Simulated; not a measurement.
Level of theory: DFT PBE, scalar-relativistic, plane waves, PAW. All cells share a 420 eV cutoff and Γ-centred k meshes spaced at most about 0.3 Å⁻¹ (2π included). No spin polarisation.

Each guess is relaxed in cell and atoms at zero pressure, on a coarse mesh first where it starts far from rest and then on a converged one. The steps can't lower the symmetry of the start, but it can rise. Energies are static (0 K, no zero-point motion).

This guess for HfCl4 isn't its lowest structure:

Space group Fmmm (No. 69). a = 5.142 Å, b = 9.524 Å, c = 10.654 Å, α = 90.00°, β = 90.00°, γ = 90.00°
```csv
atom,site,symmetry,x,y,z
Hf,4a,mmm,0.0000,0.0000,0.0000
Cl,16n,.m.,0.2982,0.0000,0.8732
```

Q: What does it relax into?

A: Fmmm at 26.1 Å³/atom → Fmmm at 41.7 Å³/atom. Conventional cell: a = 7.360 Å, b = 7.627 Å, c = 14.861 Å. Around Hf lie 4 Cl at 2.37 Å; Cl has 1 Hf at 2.37 Å.

```cif
data_structure
_symmetry_space_group_name_H-M 'P 1'
_symmetry_Int_Tables_number 1
_cell_length_a 8.3520
_cell_length_b 8.2920
_cell_length_c 5.2998
_cell_angle_alpha 72.049
_cell_angle_beta 70.818
_cell_angle_gamma 37.133
_cell_volume 208.58
loop_
_atom_site_label
_atom_site_type_symbol
_atom_site_fract_x
_atom_site_fract_y
_atom_site_fract_z
_atom_site_occupancy
Hf1 Hf 0.00000 0.00000 0.00000 1
Cl1 Cl 0.65933 0.11597 0.34068 1
Cl2 Cl 0.11597 0.65933 0.88403 1
Cl3 Cl 0.88403 0.34068 0.11597 1
Cl4 Cl 0.34068 0.88403 0.65933 1
```

Q: Compare it with the lowest HfCl4 structure at this level.

A: It lies 0.48 eV/atom above the lowest of the 6 forms computed, a structure that the Crystallography Open Database (COD) lists. Space group P2/c (No. 13), monoclinic, a = 7.035 Å, b = 8.334 Å, c = 6.314 Å, β = 106.8°. Hf has 2 Cl at 2.32 Å, 2 Cl at 2.50 Å and 2 Cl at 2.67 Å; around Cl on its first site lie 1 Hf at 2.50 Å and 1 Hf at 2.67 Å; around Cl on its second site lies 1 Hf at 2.32 Å. That form has 35.4 Å³/atom and a gap of 4.19 eV on its mesh; the guess's end has 1.79 eV. Counting Cl atoms around Hf (those within 1.25 times the shortest such distance or 1.15 times the sum of covalent radii), the guess's end has Hf 4 and the lowest form has Hf 6.

No dispersion correction is applied, so the spacing and binding between layers, chains or molecules are poorly described (P2/c, Fmmm), and this can change margins and order among such cells. These runs have no spin–orbit coupling, which can matter for Hf. Kohn–Sham gaps at this level usually fall short of measured ones. Some types were kept out of the candidates beforehand, so the set may lack a known form.
